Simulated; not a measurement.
**A run on BeCl2 with a Cl vacancy**

```yaml
crystal:
  lattice:
    - [11.51593, 0.0, 0.0]
    - [-5.757965, 9.9730879282, 0.0]
    - [0.0, 0.0, 8.400845]
  atoms:
    - { symbol: Be, position: [0.0, 0.411537, 0.8333333333] }
    - { symbol: Be, position: [0.588463, 0.588463, 0.5] }
    - { symbol: Be, position: [0.411537, 0.0, 0.1666666667] }
    - { symbol: Be, position: [0.294826, 0.557378, 0.6413415], spin: 0.5 }
    - { symbol: Be, position: [0.442622, 0.737448, 0.3080081667], spin: 0.5 }
    - { symbol: Be, position: [0.262552, 0.705174, 0.9746748333] }
    - { symbol: Be, position: [0.557378, 0.294826, 0.3586585] }
    - { symbol: Be, position: [0.705174, 0.262552, 0.0253251667] }
    - { symbol: Be, position: [0.737448, 0.442622, 0.6919918333] }
    - { symbol: Cl, position: [0.381731, 0.142637, 0.2690205] }
    - { symbol: Cl, position: [0.857363, 0.239094, 0.9356871667] }
    - { symbol: Cl, position: [0.760906, 0.618269, 0.6023538333] }
    - { symbol: Cl, position: [0.457653, 0.537292, 0.6853195] }
    - { symbol: Cl, position: [0.462708, 0.920361, 0.3519861667] }
    - { symbol: Cl, position: [0.079639, 0.542347, 0.0186528333] }
    - { symbol: Cl, position: [0.423731, 0.700302, 0.0703271667] }
    - { symbol: Cl, position: [0.299698, 0.723429, 0.7369938333] }
    - { symbol: Cl, position: [0.723429, 0.299698, 0.2630061667] }
    - { symbol: Cl, position: [0.700302, 0.423731, 0.9296728333] }
    - { symbol: Cl, position: [0.576269, 0.276571, 0.5963395] }
    - { symbol: Cl, position: [0.537292, 0.457653, 0.3146805] }
    - { symbol: Cl, position: [0.542347, 0.079639, 0.9813471667] }
    - { symbol: Cl, position: [0.920361, 0.462708, 0.6480138333] }
    - { symbol: Cl, position: [0.142637, 0.381731, 0.7309795] }
    - { symbol: Cl, position: [0.618269, 0.760906, 0.3976461667] }
    - { symbol: Cl, position: [0.239094, 0.857363, 0.0643128333] }
magnetization:
  spin_polarized: many
kpoints:
  mp_grid: { grid: [2, 2, 2] }
scf:
  occupations: { method: fermi_dirac, width: 0.01 }
  max_iter: 60
hamiltonian:
  xc: pbe
  pseudopotentials: { kind: paw }
output:
  forces: true
  stress: true
  populations: true
  efg:
    quadrupole_moments_barn: { Be: 0.05288, Cl: -0.08112 }
    contact_densities: true
```

```sh
dft run input.yaml --threads 4 --pin off --max-ram 8192MiB --backend cpu --events-out ev --progress --plain --runs-dir out
```

Task: Does this calculation finish, and if not, why?

Result: The input was rejected before any iteration. The input holds a value of the wrong type. The program says:

```
Error: YAML parse error: error: line 34 column 19: invalid boolean (strict mode expects true/false)
  --> <input>:34:19
   |
32 |     - { symbol: Cl, position: [0.239094, 0.857363, 0.0643128333] }
33 | magnetization:
34 |   spin_polarized: many
   |                   ^ invalid boolean (strict mode expects true/false)
35 | kpoints:
36 |   mp_grid: { grid: [2, 2, 2] }
   |
```

Against a sound input the change was `magnetization.spin_polarized`: true → many; `scf.max_iter`: not typed → 60.

With the sound settings the run converges and gives V_zz (10²¹ V/m²) Be1 0.10 (η 0.36), Be2 0.11 (η 0.26), Be3 0.10 (η 0.30), Be4 0.20 (η 0.15), Be5 0.14 (η 0.66), Be6 0.089 (η 0.17), among others; a site carries the number of its first atom in the input. The defect repeats with the cell of 26 atoms, so it feels its images: sites between two images don't show the values beside a lone defect, and zeros or small values of η there can come from the images' arrangement. Be and Cl carry a gradient in the pure host already, so the values there aren't the defect's effect alone. The neighbours have not yet relaxed around the defect (largest force 0.42 eV/Å), so a real crystal will differ.
